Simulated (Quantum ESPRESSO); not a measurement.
Here is a Quantum ESPRESSO 7.5 calculation.

pw.in

```
&CONTROL
  calculation = 'scf'
  prefix = 'pwscf'
  outdir = './tmp'
  pseudo_dir = './pseudo'
  tprnfor = .true.
  disk_io = 'low'
/
&SYSTEM
  ibrav = 0
  celldm(1) = 8
  nat = 5
  ntyp = 3
  ecutwfc = 70
  nbnd = 35
  input_dft = 'vdw-df2-b86r'
  occupations = 'smearing'
  smearing = 'fd'
  degauss = 0.00367493
/
&ELECTRONS
  conv_thr = 5d-09
  electron_maxstep = 150
  mixing_beta = 0.3
  mixing_mode = 'local-TF'
/
ATOMIC_SPECIES
In   114.8180 In_ONCV_PBE-1.2.upf
Se    78.9710 Se_ONCV_PBE-1.2.upf
Nb    92.9064 Nb_ONCV_PBE-1.2.upf
CELL_PARAMETERS alat
  0.8172634717670   0.0000000000000   0.0000000000000
 -0.4086317358716   0.7077709281420   0.0000000000000
  0.0000000000000   0.0000000000000   5.7418312450854
ATOMIC_POSITIONS crystal
In     0.6666666700    0.3333333400    0.3085458569
Se     0.6666666700    0.3333333400    0.4314485039
Nb     0.0000000000    0.0000000000    0.5000000000
Se     0.6666666700    0.3333333400    0.5685514961
In     0.6666666700    0.3333333400    0.6914541431
K_POINTS automatic
9 9 1 0 0 0
```

Contents of pp_density.in:

```
&INPUTPP
  prefix = 'pwscf'
  outdir = './tmp'
  filplot = 'density.dat'
  plot_num = 0
/
&PLOT
  nfile = 1
  filepp(1) = 'density.dat'
  iflag = 3
  output_format = 6
  fileout = 'density.cube'
/
```

File pp_potential.in:

```
&INPUTPP
  prefix = 'pwscf'
  outdir = './tmp'
  filplot = 'potential.dat'
  plot_num = 11
/
&PLOT
  nfile = 1
  filepp(1) = 'potential.dat'
  iflag = 3
  output_format = 6
  fileout = 'potential.cube'
/
```

File pp_elf.in:

```
&INPUTPP
  prefix = 'pwscf'
  outdir = './tmp'
  filplot = 'elf.dat'
  plot_num = 8
/
&PLOT
  nfile = 1
  filepp(1) = 'elf.dat'
  iflag = 3
  output_format = 6
  fileout = 'elf.cube'
/
```

Potentials or basis: SG15 PBE 1.2.

The run is started by

```console
$ OMP_NUM_THREADS=1 mpirun -n 2 pw.x -nk 2 -in pw.in > pw.out
$ OMP_NUM_THREADS=1 mpirun -n 1 pp.x -in pp_density.in > pp_density.out
$ OMP_NUM_THREADS=1 mpirun -n 1 pp.x -in pp_potential.in > pp_potential.out
$ OMP_NUM_THREADS=1 mpirun -n 1 pp.x -in pp_elf.in > pp_elf.out
```

Question: Predict the work function of the upper face.

Answer: 3.68 eV.

Question: Predict the work function of the lower face.

Answer: 3.68 eV.

Question: Estimate the largest force.

Answer: 0.283 eV/Å.

Question: Estimate the band gap on the k mesh.

Answer: None (metal or under the smearing width).

Forces in eV/Å, atoms in the order of the input:
```
In   0.000  0.000  0.248
Se   0.000  0.000 -0.283
Nb   0.000  0.000  0.000
Se   0.000  0.000  0.283
In   0.000  0.000 -0.248
```

Caveat: the potentials were made for another functional, which shifts forces and pressure.

Run time: the Quantum ESPRESSO run behind this took 5.4 min of wall time on 2 MPI ranks of Arm Neoverse V2. The host was shared with other jobs, which can slow a run.
